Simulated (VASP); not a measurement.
# NaHF2 (R-3m) in VASP: notebook

The runs below take NaHF2 through single point, with PBEsol.

Everything below comes from runs of VASP 6.6.1. Logs are shortened: lines on timing, memory, paths and dates and some standing lists are left out, and cuts for length are marked.

**1. Starting point**

Symmetry: R-3m, No. 166, trigonal system. Conventional cell: a = 3.457 Å, b = 3.457 Å, c = 13.917 Å, α = 90.00°, β = 90.00°, γ = 120.00°. Around Na (site symmetry -3m) lie 6 F at 2.26 Å. H (site symmetry -3m) has 2 F at 1.25 Å as nearest neighbours. Around F (site symmetry 3m) lie 1 H at 1.25 Å.

**2. Single point, PBEsol**

Input file INCAR:

```
SYSTEM = NaHF2
  PREC = Accurate
  ENCUT = 520
  EDIFF = 1E-7
  ISMEAR = 0
  SIGMA = 0.1
  LREAL = .False.
  LASPH = .True.
  NELM = 100
  ALGO = Normal
  ISIF = 2
  LWAVE = .False.
  LCHARG = .False.
  GGA = PS
  NBANDS = 19
```

Input file KPOINTS:

```
Automatic mesh
0
Gamma
  6 6 6
  0 0 0
```

Input file POSCAR:

```
NaHF2
1.0
    1.7284452171      0.9979183114      4.6388706988
   -1.7284452171      0.9979183114      4.6388706988
    0.0000000000     -1.9958366228      4.6388706988
Na H F
1 1 2
Direct
    0.0000000000      0.0000000000      0.0000000000
    0.5000000000      0.5000000000      0.5000000000
    0.4100000000      0.4100000000      0.4100000000
    0.5900000000      0.5900000000      0.5900000000
```

Potentials or basis: VASP PAW PBE potentials, release 64 (Na_pv, H, F).

The run is started by

```bash
$ cat potpaw_PBE.64/Na_pv/POTCAR potpaw_PBE.64/H/POTCAR potpaw_PBE.64/F/POTCAR > POTCAR
$ mpirun -np 1 vasp_std > vasp.out
```

OUTCAR:

```text
SYSTEM = NaHF2
   PREC = Accurate
   ENCUT = 520
   EDIFF = 1E-7
   ISMEAR = 0
   LREAL = .False.
   LASPH = .True.
   NELM = 100
   ISIF = 2
   GGA = PS

 ion  position               nearest neighbor table
   1  0.000  0.000  0.000-   4 2.26   4 2.26   3 2.26   3 2.26   4 2.26   3 2.26
   2  0.500  0.500  0.500-   3 1.25   4 1.25
   3  0.410  0.410  0.410-   2 1.25   1 2.26   1 2.26   1 2.26
   4  0.590  0.590  0.590-   2 1.25   1 2.26   1 2.26   1 2.26

  LATTYP: Found a trigonal (rhomboedric) cell.
 ALAT       =     5.0499985332
 COS(alpha) =     0.7657073146

  Lattice vectors:

 A1 = (   1.7284452171,   0.9979183114,   4.6388706988)
 A2 = (  -1.7284452171,   0.9979183114,   4.6388706988)
 A3 = (   0.0000000000,  -1.9958366228,   4.6388706988)

Analysis of symmetry for initial positions (statically):
=====================================================================
 Subroutine PRICEL returns:
 Original cell was already a primitive cell.

 Routine SETGRP: Setting up the symmetry group for a
 trigonal (rhombohedral) supercell.

 Subroutine GETGRP returns: Found 12 space group operations
 (whereof 12 operations were pure point group operations)
 out of a pool of 12 trial point group operations.

The static configuration has the point symmetry D_3d.

Analysis of symmetry for dynamics (positions and initial velocities):
=====================================================================
 Subroutine PRICEL returns:
 Original cell was already a primitive cell.

 Routine SETGRP: Setting up the symmetry group for a
 trigonal (rhombohedral) supercell.

 Subroutine GETGRP returns: Found 12 space group operations
 (whereof 12 operations were pure point group operations)
 out of a pool of 12 trial point group operations.

The dynamic configuration has the point symmetry D_3d.

 Subroutine INISYM returns: Found 12 space group operations
 (whereof 12 operations are pure point group operations),
 and found     1 'primitive' translations

----------------------------------------------------------------------------------------

                                     Primitive cell

  volume of cell :      48.0081

  direct lattice vectors                    reciprocal lattice vectors
     1.728445217  0.997918311  4.638870699     0.289277320  0.167014339  0.071856569
    -1.728445217  0.997918311  4.638870699    -0.289277320  0.167014339  0.071856569
     0.000000000 -1.995836623  4.638870699     0.000000000 -0.334028677  0.071856569

  length of vectors
     5.049998533  5.049998533  5.049998533     0.341670197  0.341670197  0.341670197

  position of ions in fractional coordinates (direct lattice)
     0.000000000  0.000000000  0.000000000
     0.500000000  0.500000000  0.500000000
     0.410000000  0.410000000  0.410000000
     0.590000000  0.590000000  0.590000000

  ion indices of the primitive-cell ions
   primitive index   ion index
                 1           1
                 2           2
                 3           3
                 4           4

----------------------------------------------------------------------------------------

 KPOINTS: Automatic mesh

Automatic generation of k-mesh.
 Grid dimensions read from file:
 generate k-points for:    6    6    6

 Generating k-lattice:

  Cartesian coordinates                     Fractional coordinates (reciprocal lattice)
     0.048212887  0.027835723  0.011976095     0.166666667 -0.000000000  0.000000000
    -0.048212887  0.027835723  0.011976095    -0.000000000  0.166666667  0.000000000
     0.000000000 -0.055671446  0.011976095     0.000000000  0.000000000  0.166666667

  Length of vectors
     0.056945033  0.056945033  0.056945033

  Shift w.r.t. Gamma in fractional coordinates (k-lattice)
     0.000000000  0.000000000  0.000000000

 Subroutine IBZKPT returns following result:
 ===========================================

 Found     32 irreducible k-points:

 Following reciprocal coordinates:
            Coordinates               Weight
  0.000000  0.000000  0.000000      1.000000
  0.166667  0.000000  0.000000      6.000000
  0.333333 -0.000000  0.000000      6.000000
  0.500000  0.000000 -0.000000      3.000000
  0.166667  0.166667  0.000000      6.000000
  0.333333  0.166667 -0.000000     12.000000
[... 16 lines left out ...]
  0.500000  0.500000  0.166667      6.000000
 -0.333333  0.500000  0.166667     12.000000
 [... further k-points ...]
   k-points           NKPTS =     32   k-points in BZ     NKDIM =     32   number of bands    NBANDS=     19
   number of dos      NEDOS =    301   number of ions     NIONS =      4
   total plane-waves  NPLWV =  64000
   dimension x,y,z NGX =    40 NGY =   40 NGZ =   40
   dimension x,y,z NGXF=    80 NGYF=   80 NGZF=   80
   ions per type =               1   1   2
   NGX,Y,Z   is equivalent  to a cutoff of  13.17, 13.17, 13.17 a.u.
   NGXF,Y,Z  is equivalent  to a cutoff of  26.34, 26.34, 26.34 a.u.
 SYSTEM =  NaHF2
   PREC   = accura    normal or accurate (medium, high low for compatibility)
   ISTART =      0    job   : 0-new  1-cont  2-samecut
   ICHARG =      2    charge: 1-file 2-atom 10-const
   ISPIN  =      1    spin polarized calculation?
   LNONCOLLINEAR =      F non collinear calculations
   LSORBIT =      F    spin-orbit coupling
   LASPH  =      T    aspherical Exc in radial PAW
   ENCUT  =  520.0 eV  38.22 Ry    6.18 a.u.   9.39  9.39  9.39*2*pi/ulx,y,z
   NELM   =    100;   NELMIN=  2; NELMDL= -5     # of ELM steps
   EDIFF  = 0.1E-06   stopping-criterion for ELM
   LREAL  =      F    real-space projection
   EDIFFG = 0.1E-05   stopping-criterion for IOM
   NSW    =      0    number of steps for IOM
   IBRION =     -1    ionic relax: 0-MD 1-quasi-New 2-CG
   NFREE  =      0    steps in history (QN), initial steepest desc. (CG)
   ISIF   =      2    stress and relaxation
   ISYM   =      2    0-nonsym 1-usesym 2-fastsym
   POTIM  = 0.5000    time-step for ionic-motion
   TEBEG  =    0.0;   TEEND  =   0.0 temperature during run
   PSTRESS=    0.0 pullay stress
   NELECT =      22.0000    total number of electrons
   NUPDOWN=      -1.0000    fix difference up-down
   EMIN   =  10.00;   EMAX   =-10.00  energy-range for DOS
   EFERMI =   0.00;   METHOD = LEGACY
   ISMEAR =     0;   SIGMA  =   0.10  broadening in eV -4-tet -1-fermi 0-gaus
[... 21 lines left out ...]
   NGX = 19   NGY = 19   NGZ = 19

 number of electron      21.9999997 magnetization

 Free energy of the ion-electron system (eV)
  ---------------------------------------------------
  ext. energy  EPLUGINS =         0.00000000
  ---------------------------------------------------
  free energy    TOTEN  =       -17.43335763 eV

  energy without entropy =      -17.43335763  energy(sigma->0) =      -17.43335763

 E-fermi :  -3.5118     XC(G=0):  -8.2103

 val. band max:       -3.9858176367   @ k =   0.5000   0.5000   0.5000
 cond. band min:       2.6139175793   @ k =   0.0000   0.0000   0.0000
 fundamental gap:      6.5997352160
 Fermi energy:        -3.5117935824

 k-point     1 :       0.0000    0.0000    0.0000
  band No.  band energies     occupation
      1     -23.9022      2.00000
      2     -23.2591      2.00000
      3     -22.0035      2.00000
      4     -22.0035      2.00000
      5     -21.8101      2.00000
      6      -8.3824      2.00000
[... 11 lines left out ...]
     18      17.1950      0.00000
     19      17.1950      0.00000

 k-point     2 :       0.1667    0.0000    0.0000
  band No.  band energies     occupation
      1     -23.9193      2.00000
      2     -23.2159      2.00000
      3     -22.0087      2.00000
      4     -21.9669      2.00000
      5     -21.8590      2.00000
      6      -8.2847      2.00000
[... 11 lines left out ...]
     18      15.4703      0.00000
     19      16.8335      0.00000

 k-point     3 :       0.3333   -0.0000    0.0000
  band No.  band energies     occupation
      1     -23.9504      2.00000
      2     -23.1169      2.00000
      3     -22.0192      2.00000
      4     -21.9987      2.00000
      5     -21.8654      2.00000
      6      -8.0801      2.00000
[... 11 lines left out ...]
     18      14.9221      0.00000
     19      16.5497      0.00000

 k-point     4 :       0.5000    0.0000   -0.0000
  band No.  band energies     occupation
      1     -23.9650      2.00000
      2     -23.0587      2.00000
      3     -22.0638      2.00000
      4     -22.0244      2.00000
      5     -21.8289      2.00000
      6      -7.9721      2.00000
[... 11 lines left out ...]
     18      14.7808      0.00000
     19      16.4843      0.00000

 k-point     5 :       0.1667    0.1667    0.0000
  band No.  band energies     occupation
      1     -23.9029      2.00000
      2     -23.2370      2.00000
      3     -22.0088      2.00000
      4     -21.9711      2.00000
      5     -21.8526      2.00000
      6      -8.2434      2.00000
[... 11 lines left out ...]
     18      15.2639      0.00000
     19      17.1682      0.00000

 k-point     6 :       0.3333    0.1667   -0.0000
  band No.  band energies     occupation
      1     -23.9004      2.00000
      2     -23.2102      2.00000
      3     -22.0311      2.00000
      4     -21.9376      2.00000
      5     -21.8789      2.00000
      6      -8.0729      2.00000
[... 11 lines left out ...]
     18      15.4136      0.00000
     19      16.1604      0.00000

 k-point     7 :       0.5000    0.1667    0.0000
  band No.  band energies     occupation
      1     -23.9101      2.00000
      2     -23.1644      2.00000
      3     -22.0581      2.00000
      4     -21.9545      2.00000
      5     -21.8546      2.00000
      6      -7.9391      2.00000
[... 11 lines left out ...]
     18      14.8357      0.00000
     19      16.3735      0.00000

 k-point     8 :      -0.3333    0.1667   -0.0000
  band No.  band energies     occupation
      1     -23.9249      2.00000
      2     -23.1442      2.00000
      3     -22.0581      2.00000
      4     -21.9536      2.00000
      5     -21.8581      2.00000
      6      -7.9870      2.00000
[... 256 lines left out ...]
 k-point    20 :       0.5000    0.3333    0.1667
  band No.  band energies     occupation
      1     -23.8248      2.00000
      2     -23.3050      2.00000
      3     -22.0319      2.00000
      4     -21.9529      2.00000
      5     -21.8535      2.00000
      6      -7.8787      2.00000
[... 11 lines left out ...]
     18      15.5733      0.00000
     19      16.6582      0.00000

 k-point    21 :      -0.3333    0.3333    0.1667
  band No.  band energies     occupation
      1     -23.8367      2.00000
      2     -23.2727      2.00000
      3     -22.0585      2.00000
      4     -21.9731      2.00000
      5     -21.8035      2.00000
      6      -7.8581      2.00000
[... 11 lines left out ...]
     18      15.2878      0.00000
     19      16.0822      0.00000

 k-point    22 :      -0.1667    0.3333    0.1667
  band No.  band energies     occupation
      1     -23.8743      2.00000
      2     -23.2254      2.00000
      3     -22.0585      2.00000
      4     -21.9731      2.00000
      5     -21.8083      2.00000
      6      -7.9554      2.00000
[... 11 lines left out ...]
     18      15.1565      0.00000
     19      15.8966      0.00000

 k-point    23 :       0.5000    0.5000    0.1667
  band No.  band energies     occupation
      1     -23.7431      2.00000
      2     -23.4041      2.00000
      3     -22.0221      2.00000
      4     -22.0194      2.00000
      5     -21.7730      2.00000
      6      -7.8185      2.00000
[... 11 lines left out ...]
     18      16.1467      0.00000
     19      16.6185      0.00000

 k-point    24 :      -0.3333    0.5000    0.1667
  band No.  band energies     occupation
      1     -23.7566      2.00000
      2     -23.3812      2.00000
      3     -22.0589      2.00000
      4     -21.9830      2.00000
      5     -21.7657      2.00000
      6      -7.8220      2.00000
[... 11 lines left out ...]
     18      15.4763      0.00000
     19      16.7153      0.00000

 [... further k-points ...]
[... 5 lines left out ...]
  --------------------------------------------------------------------------------------
  -------------------------------------------------------------------------------------
  Total        0.4548431      0.4548431     -4.5811813      0.0000000     -0.0000000     -0.0000000
  in kB       15.1795224     15.1795224   -152.8881872      0.0000000     -0.0000000     -0.0000000
  external PRESSURE =     -40.8430475 kB  Pullay stress =       0.0000000 kB

 VOLUME and BASIS-vectors are now :
 -----------------------------------------------------------------------------
  energy-cutoff  :      520.00
  volume of cell :       48.01
      direct lattice vectors                 reciprocal lattice vectors
     1.728445217  0.997918311  4.638870699     0.289277320  0.167014339  0.071856569
    -1.728445217  0.997918311  4.638870699    -0.289277320  0.167014339  0.071856569
     0.000000000 -1.995836623  4.638870699     0.000000000 -0.334028677  0.071856569

 POSITION                                       TOTAL-FORCE (eV/Angst)
 -----------------------------------------------------------------------------------
      0.00000      0.00000      0.00000        -0.000000      0.000000      0.000000
      0.00000      0.00000      6.95831         0.000000      0.000000      0.000000
      0.00000      0.00000      5.70581         0.000000     -0.000000      2.287136
      0.00000      0.00000      8.21080         0.000000      0.000000     -2.287136
 -----------------------------------------------------------------------------------
    total drift:                                0.000000      0.000000     -0.000000

  FREE ENERGIE OF THE ION-ELECTRON SYSTEM (eV)
  ---------------------------------------------------
  free  energy   TOTEN  =       -17.4333576307 eV

  energy  without entropy=      -17.4333576307  energy(sigma->0) =      -17.43335763
```

Wall time 36 s (1 thread of Intel Xeon Platinum 8488C (Sapphire Rapids), shared host); peak memory 0.23 GiB.

Results:

```yaml
Free_energy: -17.4334 eV
Pressure: -4.1 GPa
Largest_force: 2.287 eV/Å
Band_gap_on_the_k_mesh: 6.60 eV, indirect (least direct gap 6.89 eV)
```

Forces in eV/Å, atoms in the order of the input:
```
Na   0.000  0.000  0.000
H    0.000  0.000  0.000
F    0.000  0.000  2.287
F    0.000  0.000 -2.287
```

Caveat: the PAW data sets were made with another functional, which shifts forces and pressure a little.

**3. Single point, PBEsol (strained and moved within a subgroup)**

Input file INCAR:

```
SYSTEM = NaHF2
  PREC = Accurate
  ENCUT = 520
  EDIFF = 1E-6
  ISMEAR = 0
  SIGMA = 0.02
  LREAL = .False.
  LASPH = .True.
  NELM = 100
  ALGO = Fast
  ISIF = 2
  LWAVE = .False.
  LCHARG = .True.
  GGA = PS
  LELF = .True.
  LVHAR = .True.
  NBANDS = 19
```

Input file KPOINTS:

```
Automatic mesh
0
Gamma
  9 9 9
  0 0 0
```

Input file POSCAR:

```
NaHF2
1.0
    1.7850517980      0.9894665407      4.7092724454
   -1.7850517980      0.9894665407      4.7092724454
    0.0000000000     -2.0613194250      4.7269954746
Na H F
1 1 2
Direct
   -0.0037602810      0.0037602810      0.0000000000
    0.5061291523      0.4938708477      0.5000000000
    0.4144985879      0.4168674592      0.4057127814
    0.5831325408      0.5855014121      0.5942872186
```

Potentials or basis: VASP PAW PBE potentials, release 64 (Na_pv, H, F).

The run is started by

```bash
$ cat potpaw_PBE.64/Na_pv/POTCAR potpaw_PBE.64/H/POTCAR potpaw_PBE.64/F/POTCAR > POTCAR
$ mpirun -np 1 vasp_std > vasp.out
```

Wall time 4 min (1 thread of AMD EPYC 9R45 (Zen 5), shared host); peak memory 0.32 GiB.

It converged, with:

```yaml
Free_energy: -17.4995 eV
Pressure: -5.6 GPa
Largest_force: 1.867 eV/Å
Band_gap_on_the_k_mesh: 6.50 eV, indirect (least direct gap 6.75 eV)
```

Forces on the atoms (eV/Å):
```
Na   0.024  0.000  0.000
H   -0.160  0.000  0.000
F    0.068 -0.045  1.865
F    0.068  0.045 -1.865
```

Stress tensor (GPa, compression positive):
```
 -1.16   0.00   0.00
  0.00  -0.83   0.37
  0.00   0.37 -14.76
```

Levels at points of the mesh, in eV from the valence-band top:
```tsv
k point	band 9	band 10	band 11	band 12	band 13	band 14
(0.00, 0.00, 0.00)	-0.30	-0.25	-0.25	6.50	12.81	13.98
```

Caveat: the PAW data sets were made with another functional, which shifts forces and pressure a little; an odd mesh through Γ misses points on the zone boundary, where band edges often lie.

**4. Single point, PBEsol (Na replaced by Li, lengths x 0.927, strained and moved within the space group)**

Input file INCAR:

```
PREC     = Accurate       # precision mode
ENCUT    = 520            # plane-wave cutoff, eV
EDIFF    = 1E-6           # SCF threshold, eV
ISMEAR   = 0              # smearing method
SIGMA    = 0.02           # smearing width, eV
LREAL    = F              # projectors in reciprocal space
LASPH    = T              # aspherical terms in the spheres
NELM     = 100            # most SCF steps
ALGO     = Normal         # electronic algorithm
ISIF     = 2              # what is computed and relaxed
LWAVE    = F              # write WAVECAR
LCHARG   = T              # write CHGCAR
GGA      = PS             # functional
LELF     = T              # ELF
LVHAR    = T            
NBANDS   = 17             # bands
```

Input file KPOINTS:

```
Automatic mesh
0
Gamma
  9 9 9
```

Input file POSCAR:

```
LiHF2
1.0
    1.6034274526      0.9257392714      4.2388612066
   -1.6034274526      0.9257392714      4.2388612066
    0.0000000000     -1.8514785428      4.2388612066
Li H F
1 1 2
Direct
    0.0000000000      0.0000000000      0.0000000000
    0.5000000000      0.5000000000      0.5000000000
    0.3998379465      0.3998379465      0.3998379465
    0.6001620535      0.6001620535      0.6001620535
```

Potentials or basis: VASP PAW PBE potentials, release 64 (Li_sv, H, F).

The run is started by

```bash
$ cat potpaw_PBE.64/Li_sv/POTCAR potpaw_PBE.64/H/POTCAR potpaw_PBE.64/F/POTCAR > POTCAR
$ mpirun -np 1 vasp_std > vasp.out
```

Wall time 52 s (1 thread of AMD EPYC 9R45 (Zen 5), shared host); peak memory 0.18 GiB.

The run converged. Its results:

* Free energy: -18.0884 eV
* Largest force: 2.975 eV/Å
* Band gap on the k mesh: 6.84 eV, indirect (least direct gap 7.05 eV)

Forces in eV/Å, atoms in the order of the input:
```
Li   0.000  0.000  0.000
H    0.000  0.000  0.000
F    0.000  0.000  2.975
F    0.000  0.000 -2.975
```

Levels at points of the mesh, in eV from the valence-band top:
| k point | band 6 | band 7 | band 8 | band 9 | band 10 | band 11 | band 12 | band 13 |
| --- | --- | --- | --- | --- | --- | --- | --- | --- |
| (0.00, 0.00, 0.00) | -0.59 | -0.34 | -0.34 | -0.22 | 6.84 | 12.56 | 14.86 | 18.28 |

Caveat: the cutoff is under 1.25 times the usual one of these potentials, so pressure, stress and relaxed cells hold a basis-set (Pulay) error; the PAW data sets were made with another functional, which shifts forces and pressure a little; an odd mesh through Γ misses points on the zone boundary, where band edges often lie.

**5. The runs side by side**

```csv
potentials or basis,cell,k mesh,smearing,gap on the mesh (eV),pressure (GPa),largest force (eV/Å)
"VASP PAW PBE potentials, release 64 (Na_pv, H, F)",as given,6 × 6 × 6,gaussian 0.1 eV,6.60,-4.1,2.29
"VASP PAW PBE potentials, release 64 (Na_pv, H, F)",strained and moved within a subgroup,9 × 9 × 9,gaussian 0.02 eV,6.50,-5.6,1.87
"VASP PAW PBE potentials, release 64 (Li_sv, H, F)","Na replaced by Li, lengths x 0.927, strained and moved within the space group",9 × 9 × 9,gaussian 0.02 eV,6.84,-,2.97
```

Alike in all rows: task single point; level PBEsol; no spin polarisation; cutoff (eV) 520.

Caveats: the PAW data sets were made with another functional, which shifts forces and pressure a little; an odd mesh through Γ misses points on the zone boundary, where band edges often lie (some runs); the cutoff is under 1.25 times the usual one of these potentials, so pressure, stress and relaxed cells hold a basis-set (Pulay) error (some runs).

Total energies depend on the potentials used, so only differences within one code and one set of settings carry meaning.
